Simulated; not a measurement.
The system is NaBi.

```xyz
2
Lattice="3.4052 0.0000 0.0000 0.0000 3.4052 0.0000 0.0000 0.0000 4.8671" Properties=species:S:1:pos:R:3 pbc="T T T"
Bi    0.0000    0.0000    0.0000
Na    1.7026    1.7026    2.4336
```

The cell is a database's computed one.

```yaml
Program: an electronic-structure code
Task: relaxation of cell and atoms
Functional: revPBE
Dispersion: D3(BJ)
Potentials_or_basis: all-electron LAPW, scalar-relativistic
Basis_error_allowed: 0.001 eV/atom
k_mesh: 8 × 8 × 6
Occupations: fermi-dirac, width 0.05 eV
Spin: no spin polarisation
```

At the start: volume 28.22 Å³/atom.

**Question.** How do energy, volume and symmetry change on relaxing?

**Answer.** Over 5 steps the energy falls by 10.1 meV/atom and the volume is 26.56 Å³/atom (-5.9 %); space group P4/mmm (No. 123, to 0.05 Å).

The path:
| step | energy change (eV) | largest force (eV/Å) | volume (Å³) |
| --- | --- | --- | --- |
| 1 | 0.0000 | 0.0000 | 56.44 |
| 2 | -0.0180 | 0.0000 | 54.04 |
| 3 | -0.0202 | 0.0000 | 53.06 |
| 4 | -0.0203 | 0.0000 | 53.13 |
| 5 | -0.0203 | 0.0000 | 53.13 |

Final structure:
```
Bi Na
1.0
     3.35991    0.00000    0.00000
     0.00000    3.35991    0.00000
     0.00000    0.00000    4.70604
Bi Na
1 1
Direct
  0.00000 0.00000 0.00000
  0.50000 0.50000 0.50000
```

Run time: the revPBE+D3(BJ) cell relaxation behind this (2 atoms in its input) took 38 s of wall time on one thread of Arm Neoverse V2, with a peak memory of 0.37 GiB. Command: `dft run input.yaml --threads 1 --pin off --max-ram 3072MiB --backend cpu --events-out ev --progress --plain --runs-dir out`. The host was shared with other jobs. The program was a development build.
